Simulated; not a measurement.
# YN: the effect of functional

The system is YN.

```
CELL_PARAMETERS angstrom
0.00000 2.45465 2.45465
2.45465 0.00000 2.45465
2.45465 2.45465 0.00000
ATOMIC_POSITIONS crystal
Y 0.00000 0.00000 0.00000
N 0.50000 0.50000 0.50000
```

The cell isn't the ideal one: volume scaled by 1.02.

Alike in all runs:

```yaml
Program: an electronic-structure code
Task: single point
Potentials_or_basis: all-electron LAPW, scalar-relativistic
Basis_error_allowed: 0.001 eV/atom
k_mesh: 9 × 9 × 9
Occupations: fermi-dirac, width 0.05 eV
Spin: no spin polarisation
```

```tsv
functional	cutoff	gap on the mesh (eV)	pressure (GPa)
LDA	241 eV (chosen from the basis error)	0.18	-8.9
PBEsol	243 eV (chosen from the basis error)	0.19	-5.2
r2SCAN	242 eV (chosen from the basis error)	?	?
```

**Question.** What does the run with functional r2SCAN give?

**Answer.** gap on the mesh 0.65 eV; pressure -1.4 GPa.

Caveats: an odd mesh through Γ misses points on the zone boundary, where band edges often lie.

Wall-clock times with 2 atoms in the input: LDA single point, 7.3 s; PBEsol single point, 7.7 s; r2SCAN single point, 9.4 s. They ran on one thread of AMD EPYC 7R43 (Zen 3). This isn't a like-for-like benchmark. The hosts were shared with other jobs. The program was a development build.
